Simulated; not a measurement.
# CdTe: the change of smallest direct gap on path with volume per atom

Results calculated with an electronic-structure code, not measured. Periodic Kohn-Sham DFT of a crystal at fixed atoms; Kohn-Sham levels at symmetry points; band -1 is the highest filled and +1 the lowest empty one at that point, spin up along a +z start moment.

Cell of the first row (space group P6_3mc, No. 186):
```
CELL_PARAMETERS angstrom
4.53870 0.00000 0.00000
-2.26930 3.93060 0.00000
0.00000 0.00000 7.44720
ATOMIC_POSITIONS crystal
Cd 0.33333 0.66667 0.00036
Cd 0.66667 0.33333 0.50036
Te 0.33333 0.66667 0.37464
Te 0.66667 0.33333 0.87464
```

Settings of every row: method all-electron LAPW; functional PBEsol; relativity scalar; k mesh 8x8x4; filling fermi-dirac; smearing width 0.01 eV; basis error target 0.5 meV/atom; nucleus gaussian.

Atom start moment: 0 on all atoms.

Limits: no spin-orbit coupling on heavy atoms; semilocal functionals tend to give too small a gap; the cell comes from a prototype or a list of computed structures and needn't be the stable phase.

```csv
row,volume per atom (Å³),smallest direct gap on path (eV),band gap (eV)
1,33.214,0.775,0.775
2,33.921,0.71,0.71
3,34.628,0.647,0.647
4,34.981,0.617,0.617
5,35.334,?,?
6,35.688,0.557,0.557
7,36.041,0.528,0.528
```

Question: what smallest direct gap on path should row 5 give?

Worked fit of smallest direct gap on path. Take t = volume per atom − 35, in Å³. The shown rows have t = -1.786, -1.079, -0.372, -0.019, 0.688, 1.041. Least squares give smallest direct gap on path = 0.615 − 0.08578 × t + 0.0021 × t² eV; a straight line predicts inner rows, each left out in turn, worse (root mean square 0.0018 against 0.00033 eV). All shown rows lie on it to the printed digit. The withheld row has t = 0.334, so the fit gives 0.615 − 0.08578 × (0.334) + 0.0021 × (0.334)² = 0.587 eV.

The calculation gave 0.587 eV. The fit meets it to the printed digit.

The other values of row 5: band gap 0.587 eV.

Time and hardware: 7 timed runs behind this (inputs of 4 atoms) took 34 s to 4.2 min of wall time each (median 2.4 min), on one thread of various AMD EPYC and Arm Neoverse processors. Launch command: `dft run input.yaml --threads 1 --pin off --max-ram 6144MiB --backend cpu --events-out ev --progress --plain --runs-dir out`. The hosts were shared, and the program was a development build.
